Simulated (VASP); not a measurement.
Runs of VASP 6.6.1 on GeSe. Symmetry: Pnma, No. 62, orthorhombic system. Conventional cell: a = 10.790 Å, b = 3.820 Å, c = 4.380 Å, α = 90.00°, β = 90.00°, γ = 90.00°. Se (site symmetry m) is surrounded by 3 Ge at 2.54 to 2.58 Å. Ge (site symmetry m) has 3 Se at 2.54 to 2.58 Å as nearest neighbours. 

```csv
task,level,smearing,gap on the mesh (eV),pressure (GPa),largest force (eV/Å)
single point,PBE,gaussian 0.011 eV,0.63,3.3,(a)
band structure,revPBE,fermi-dirac 0.05 eV,(b),-,-
band structure,BLYP,fermi-dirac 0.05 eV,0.73,8.3,0.33
band structure,PW91,fermi-dirac 0.05 eV,0.63,(c),0.27
```

Alike in all rows: potentials or basis VASP PAW PBE potentials, release 64 (Se, Ge_d); no spin polarisation; cell as given; k mesh 3 × 7 × 6; cutoff (eV) 520.

Task: Fill in the values left out.

Result: (a) 0.26; (b) 0.65; (c) 3.4.

Caveats: the PAW data sets were made with another functional, which shifts forces and pressure a little (some runs); an odd mesh through Γ misses points on the zone boundary, where band edges often lie (some runs).

A k mesh can miss the band edges, and the runs leave out spin-orbit coupling on Ge, Se.

Wall time of the runs with 8 atoms in the input: PBE single point, 1.9 min; PW91 band structure, 7 min; revPBE band structure, 7.8 min; BLYP band structure, 13 min. They ran on one MPI rank of Intel Xeon 6975P-C (Granite Rapids). The times give a sense of scale, and aren't a controlled comparison. The hosts were shared, so the times are rough.
